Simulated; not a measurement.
Bands of TaSe2

```xyz
3
Lattice="3.5098 0.0000 0.0000 -1.7549 3.0396 0.0000 0.0000 0.0000 6.5996" Properties=species:S:1:pos:R:3 pbc="T T T"
Ta    0.0000    0.0000    0.0000
Se    1.7549    1.0132    4.9721
Se    0.0000    2.0264    1.6275
```

Atom numbers follow the list: Ta1, Se2, Se3.

Conventional cell: a = 3.510 Å, b = 3.510 Å, c = 6.600 Å, α = 90.00°, β = 90.00°, γ = 120.00°. Ta (atom 1) is surrounded by 6 Se at 2.60 Å. Se (atom 2) has 3 Ta at 2.60 Å as nearest neighbours.

Structure from Materials Project entry mp-11324 (possibly hypothetical), not relaxed further.

Spin polarisation is left out, and whether a magnetic state lies lower isn't shown here.

No spin–orbit coupling, which matters for the heavy atoms here.

Method: DFT, r2SCAN, all-electron LAPW, scalar-relativistic.

Numerical set-up: a Γ-centred 11×11×5 k mesh, Fermi–Dirac smearing of 0.05 eV, basis error target 1 meV/atom, no spin polarisation.

Points in fractions of the reciprocal vectors of this cell: Γ (0, 0, 0), M (0.5, 0, 0), K (0.333, 0.333, 0), A (0, 0, 0.5), L (0.5, 0, 0.5), H (0.333, 0.333, 0.5). The path joins them by straight lines in the order Γ–M–K–Γ–A–L–H–A–L; legs that retrace an earlier one aren't tabulated. Energies are in eV from the Fermi level.

Is there a gap?

none: with an odd electron count and no spin polarisation the bands can't all be full, a metal in this set-up (spin order or a larger cell could open a gap).

List the levels between -8 and 6 eV at the symmetry points.


Γ: -6.69, -3.55 (×2), -1.58, -0.35 (×2), -0.03, 0.12 (×2), 3.93 (×2), 4.81, 5.61
M: -6.69, -4.80, -4.27, -3.64, -3.35, -1.94, -0.90, 2.15, 2.71, 3.89, 4.59, 5.49
K: -5.60, -5.17 (×2), -3.72 (×2), -3.40, 1.33, 1.82 (×2), 3.68 (×2), 5.14
A: -5.81, -3.53 (×2), -3.45, -0.45 (×2), 0.11 (×2), 0.74, 4.15 (×2), 5.78
L: -6.73, -5.19, -4.28, -3.72, -2.47, -1.75, -1.18, 2.15, 2.71, 4.15, 4.45, 4.71, 5.75
H: -5.41, -5.22 (×2), -3.77, -3.56 (×2), 1.31 (×2), 1.35, 4.53 (×2)

Timing: the run behind this (3 atoms in its input) took 1.8 min on one thread of Intel Xeon Platinum 8259CL (Skylake/Cascade Lake). The command was `dft run input.yaml --threads 1 --pin off --max-ram 4096MiB --backend cpu --events-out ev --progress --plain --runs-dir out`. The host was shared, and the program was a development build.
